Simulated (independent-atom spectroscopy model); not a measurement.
Gd₂InNi₂: microprobe k-ratios

Material: Gd₂InNi₂, density 8.747 g/cm³ (from a DFT-relaxed cell). k-ratios are calculated against notional pure-element standards by Monte Carlo with 8000 tracks; absorption is included, secondary fluorescence is not, and H to Be give no line.

Beam 20 keV at normal incidence, take-off angle 40°.

| line | mass share (%) | k-ratio | k / mass fraction | escaping fraction | mean depth (nm) |
| --- | --- | --- | --- | --- | --- |
| Gd Lα | 57.5 | 0.530 | 0.92 | 0.91 | 260 |
| In Lα | 21.0 | 0.184 | 0.88 | 0.73 | 300 |
| Ni Kα | 21.5 | 0.231 | 1.08 | 0.91 | 250 |

Run: 0.87 s of CPU time on 1 thread of Intel(R) Xeon(R) Processor @ 2.60GHz (shared host), peak memory 0.87 GiB. The time includes the standards where they had not yet been cached.
